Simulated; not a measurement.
The system is SrFeO3.

```
CELL_PARAMETERS angstrom
3.82881 0.00000 0.00000
0.00000 3.82881 0.00000
0.00000 0.00000 3.82881
ATOMIC_POSITIONS crystal
Sr 0.00000 0.00000 0.00000
Fe 0.50000 0.50000 0.50000
O 0.50000 0.50000 0.00000
O 0.50000 0.00000 0.50000
O 0.00000 0.50000 0.50000
```

The cell is a database's computed one.

```yaml
Program: an electronic-structure code
Task: relaxation of cell and atoms
Functional: PBEsol
Dispersion: D3(BJ)
Potentials_or_basis: built-in PAW
Cutoff: "420 eV (not typed: the program's choice for these potentials)"
k_mesh: 7 × 7 × 7
Occupations: fermi-dirac, width 0.05 eV
Spin: collinear spin, ferromagnetic start
Starting_moments: "[0.0, 3.0, 0.0, 0.0, 0.0] μB"
```

At the start: volume 11.23 Å³/atom.

Where does the relaxation end?

It ends after 7 steps and the volume is 10.59 Å³/atom (-5.7 %); space group Pm-3m (No. 221, to 0.05 Å); moment 3.18 μB per cell.

The path:
```csv
step,energy change (eV),largest force (eV/Å),volume (Å³)
1,0.0000,0.0000,56.13
2,-0.0937,0.0000,54.04
3,-0.1095,0.0000,52.89
4,-0.1090,0.0000,53.05
5,-0.0980,0.0000,53.05
6,-0.0985,0.0000,52.95
7,-0.0980,0.0000,52.95
```

Final structure:
```
CELL_PARAMETERS angstrom
3.75517 0.00000 0.00000
0.00000 3.75517 0.00000
0.00000 0.00000 3.75517
ATOMIC_POSITIONS crystal
Sr 0.00000 0.00000 0.00000
Fe 0.50000 0.50000 0.50000
O 0.50000 0.50000 0.00000
O 0.50000 0.00000 0.50000
O 0.00000 0.50000 0.50000
```

Caveat: the plane-wave basis is chosen anew once the cell has moved, so the energies of steps on either side of that aren't comparable; the pressure holds a Pulay correction of +0.8 GPa for the finite cutoff; a cell with one magnetic atom can't hold antiferromagnetic order, which such compounds often take; pairwise dispersion overbinds metals, which lowers pressure and volume; the PAW data sets come from PBE, with cores solved anew for the run's functional, which leaves a small shift of forces and pressure.

A run of the PBEsol+D3(BJ) cell relaxation behind this (5 atoms in its input) took 28 s on one thread of Intel Xeon at 2.3 GHz, with a peak memory of 0.4 GiB. Command: `dft run input.yaml --threads 1 --pin off --max-ram 3584MiB --backend cpu --events-out ev --progress --plain --runs-dir out`. The host was shared, and the program was a development build.
